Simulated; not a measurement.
## Li₆MgBr₈ — 81Br nuclear quadrupole resonance

Cell: a Materials Project structure (computed, not necessarily an observed phase).

```cif
data_Li6MgBr8
_symmetry_space_group_name_H-M 'Fm-3m'
_symmetry_Int_Tables_number 225
_cell_length_a 10.9184
_cell_length_b 10.9184
_cell_length_c 10.9184
_cell_angle_alpha 90.000
_cell_angle_beta 90.000
_cell_angle_gamma 90.000
loop_
_atom_site_label
_atom_site_type_symbol
_atom_site_symmetry_multiplicity
_atom_site_Wyckoff_symbol
_atom_site_fract_x
_atom_site_fract_y
_atom_site_fract_z
Li Li 24 d 0.2500 0.0000 0.2500
Mg Mg 4 a 0.0000 0.0000 0.0000
Br8 Br 8 c 0.2500 0.2500 0.2500
Br10 Br 24 e 0.5000 0.2445 0.5000
```

One atom of each set is listed; the run and its k-mesh use a cell of 15 atoms with edges of 7.72, 7.72, 7.72 Å.

Computed with an electronic-structure code: DFT, r2SCAN, plane waves and PAW, scalar-relativistic, 500 eV cutoff, Γ-centred 5×5×5 k-points, Fermi–Dirac smearing 0.02 eV.

81Br: I = 3/2, Q = 257.9 mb (year-2017 value). Static lattice, zero field.

(1) At which frequencies do the 81Br NQR lines lie?

(2) And for 79Br (I = 3/2, Q = 308.7 mb) on Br10?

Results:

(1) For I = 3/2 there is one line, ν = (|C_Q|/2)(1 + η²/3)^½. Sites with |C_Q| under 0.05 MHz are left out.

| site | atoms | V_zz (10²¹ V/m²) | C_Q (MHz) | η | line frequencies (MHz) |
| --- | --- | --- | --- | --- | --- |
| Br10 | 6 | 1.48 | 9.24 | 0.00 | 4.62 |

(2) C_Q scales with Q to 11.1 MHz, with lines at 5.53 MHz.

An axis of threefold or higher order runs through Br10, so V_zz lies along it and η is zero.

Hardware: 1 thread of Intel Xeon Platinum 8488C (Sapphire Rapids) (x86_64; 2 cores open to the job, memory cap 2.5 GiB, no GPU), a shared host with a load of 0.4 a core. Wall time 25 s, CPU time 25 s, peak memory 1.6 GiB.
